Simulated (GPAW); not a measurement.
Here is a GPAW 26.7.0 calculation.

The input run.py:

```python
from ase.filters import FrechetCellFilter
from ase.io import read, write
from ase.optimize import BFGS
from gpaw import GPAW, PW

atoms = read('POSCAR')
atoms.set_initial_magnetic_moments([3.0, 0.0, 0.0, 0.0, 0.0])

calc = GPAW(mode=PW(800),
            xc='PBE',
            kpts={'size': (5, 5, 5), 'gamma': True},
            occupations={'name': 'fermi-dirac', 'width': 0.05},
            nbands=35,
            convergence={'density': 1e-05, 'forces': 0.0001},
            maxiter=150,
            txt='gpaw.txt')
atoms.calc = calc
opt = BFGS(FrechetCellFilter(atoms), trajectory='relax.traj', logfile='-')
done = opt.run(fmax=0.02, steps=60)
calc.write('gs.gpw')
write('result.traj', atoms)
print('Converged:', done)
print('Cell:', atoms.cell.cellpar().round(4))
print('Volume:', round(atoms.get_volume(), 4))
print(atoms.get_scaled_positions().round(5))
```

POSCAR

```
KFeF3
1.0
    4.1198000000      0.0000000000      0.0000000000
    0.0000000000      4.1198000000      0.0000000000
    0.0000000000      0.0000000000      4.1198000000
Fe K F
1 1 3
Direct
    0.0000000000      0.0000000000      0.0000000000
    0.5000000000      0.5000000000      0.5000000000
    0.0000000000      0.0000000000      0.5000000000
    0.0000000000      0.5000000000      0.0000000000
    0.5000000000      0.0000000000      0.0000000000
```

Potentials or basis: GPAW PAW data sets (gpaw-data 1.2.1), pw.

Command:

```bash
$ OMP_NUM_THREADS=1 python run.py
```

Estimate the relaxed volume.

14.22 Å³/atom.

Estimate the relaxed cell.

a = 4.143 Å, b = 4.143 Å, c = 4.143 Å, α = 90.00°, β = 90.00°, γ = 90.00°.

What does it give for the band gap on the k mesh?

None (metal or under the smearing width).

Final structure:
```
Fe K F
1.0
     4.14269    0.00000    0.00000
     0.00000    4.14269    0.00000
     0.00000    0.00000    4.14269
Fe K F
1 1 3
Direct
  0.00000 0.00000 0.00000
  0.50000 0.50000 0.50000
  0.00000 0.00000 0.50000
  0.00000 0.50000 0.00000
  0.50000 0.00000 0.00000
```

Caveat: each step starts from the last one's moments, so a moment once lost doesn't come back; the real-space grid changes only in steps as the cell moves; a cell with one magnetic atom can't hold antiferromagnetic order, which such compounds often take; semilocal functionals often make such compounds metallic where correlation or magnetic order opens a gap, which also shifts bond lengths. With open d or f shells a metallic result of PBE can be an artefact of self-interaction; +U or a hybrid may open a gap.

The PBE cell relaxation behind this (5 atoms in its input) took 2.4 min of wall time on one thread of Arm Neoverse V1. The host was shared with other jobs.
